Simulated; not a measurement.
**ScCd: enthalpy against pressure**

ScCd, Pm-3m, a = 3.543 Å. The structure is a Materials Project entry; whether it is the stable form wasn't checked. The program: PBE, PAW, 420 eV, Γ-centred 12×12×12 mesh on 2 atoms, Gaussian smearing 0.10 eV; no spin polarisation. Cell and atoms are relaxed at each pressure, and no other structure is tried, so the rows at high pressure may lie past a change of phase. y is the enthalpy over the state at zero pressure; there V0 = 22.236 Å³/atom. The pressures are the targets, met within 0.06 GPa.

| P (GPa) | y (eV/atom) |
| --- | --- |
| -1.0 | -0.1398 |
| 0.0 | 0.0000 |
| 1.0 | 0.1378 |
| 4.0 | 0.5401 |
| 12.0 | 1.5499 |
| 25.0 | ? |
| 50.0 | 5.6482 |
| 90.0 | 9.3051 |

Task: Fit y = c1 P + c2 P² + c3 P³ to the other rows, say what c1 and c2 mean, and predict the missing value.

Result: Least squares on the rows shown. y = 0.13608 P − 0.00058649 P² + 2.4806×10⁻⁶ P³. Since dH/dP = V, c1 is V0: 0.13608 eV/GPa × 160.2 = 21.800 Å³ against 22.236; c2 = −V0/(2B0) gives B0 = 116 GPa, where a Birch–Murnaghan fit to the volumes of the same runs (not shown) gives 68 GPa: a cubic over this range folds the higher terms into c2. Above P = −c2/(3 c3) = 79 GPa the cubic's slope, the volume, would rise with pressure, so the form fails there. At P = 25.0 the fit asked for gives 3.0742 eV/atom. The run gave 3.0548 eV/atom, so the fit is 0.0194 eV/atom too high, 0.21 % of the span of the series, against an rms of 0.0028 eV/atom on the fitted rows. With a term in P⁴ added, a fit to the same known rows predicts 3.0435 eV/atom, a smaller miss on the other side.

The mesh isn't the same in all rows (12×12×12, 14×14×14).

Time and hardware: 8 of the runs behind this (inputs of 2 atoms) took 3.8 to 50 s of wall time each (median 23 s), on 1 to 4 threads of AMD EPYC 7R43 (Zen 3), where recorded. Of these: PBE cell relaxation, 3.8 s on 4 threads. Launch command of the longest: `dft run input.yaml --threads 1 --pin off --max-ram 1331MiB --backend cpu --events-out ev --progress --plain --runs-dir out`. Some hosts were shared, and the program was a development build.
